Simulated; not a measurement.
Crystal: HfGeS.

```
Hf Ge S
1.0
     3.61000    0.00000    0.00000
     0.00000    3.61000    0.00000
     0.00000    0.00000    7.94000
Hf Ge S
2 2 2
Direct
  0.50000 0.00000 0.72500
  0.00000 0.50000 0.27500
  0.50000 0.50000 0.00000
  0.00000 0.00000 0.00000
  0.50000 0.00000 0.38300
  0.00000 0.50000 0.61700
```

```yaml
Program: an electronic-structure code
Task: relaxation of cell and atoms
Functional: r2SCAN
Potentials_or_basis: built-in PAW
Cutoff: "500 eV (not typed: the program's choice for these potentials)"
k_mesh: 7 × 7 × 4
Occupations: fermi-dirac, width 0.05 eV
Spin: no spin polarisation
Hubbard_terms: Hf d U = 5 eV
```

At the start: volume 17.25 Å³/atom.

Question: How do energy, volume and symmetry change on relaxing?

Answer: It ends after 7 steps and the volume is 18.19 Å³/atom (+5.5 %); space group P4/nmm (No. 129, to 0.05 Å).

Step by step:
```tsv
step	energy change (eV)	largest force (eV/Å)	volume (Å³)
1	0.0000	0.3585	103.47
2	-0.0698	0.2020	113.09
3	-0.1250	0.1003	109.50
4	-0.1262	0.0542	109.06
5	-0.1265	0.0161	109.12
6	-0.1265	0.0001	109.16
7	-0.1279	0.0002	109.16
```

Final structure:
```xyz
6
Lattice="3.6860 0.0000 0.0000 0.0000 3.6860 0.0000 0.0000 0.0000 8.0344" Properties=species:S:1:pos:R:3 pbc="T T T"
Hf    1.8430    0.0000    5.8575
Hf    0.0000    1.8430    2.1769
Ge    1.8430    1.8430    0.0000
Ge    0.0000    0.0000    0.0000
S     1.8430    0.0000    3.0595
S     0.0000    1.8430    4.9749
```

Caveat: the plane-wave basis is chosen anew once the cell has moved, so the energies of steps on either side of that aren't comparable; U without spin polarisation on a metal has little footing; the PAW data sets come from PBE, with cores solved anew for the run's functional, which leaves a small shift of forces and pressure.

Cost: the r2SCAN+U cell relaxation behind this (6 atoms in its input) took 2.1 min of wall time on 2 threads of Arm Neoverse V1, with a peak memory of 0.87 GiB. Launch command: `dft run input.yaml --threads 2 --pin off --max-ram 5632MiB --backend cpu --events-out ev --progress --plain --runs-dir out`. The host was shared with other jobs. The program was a development build.
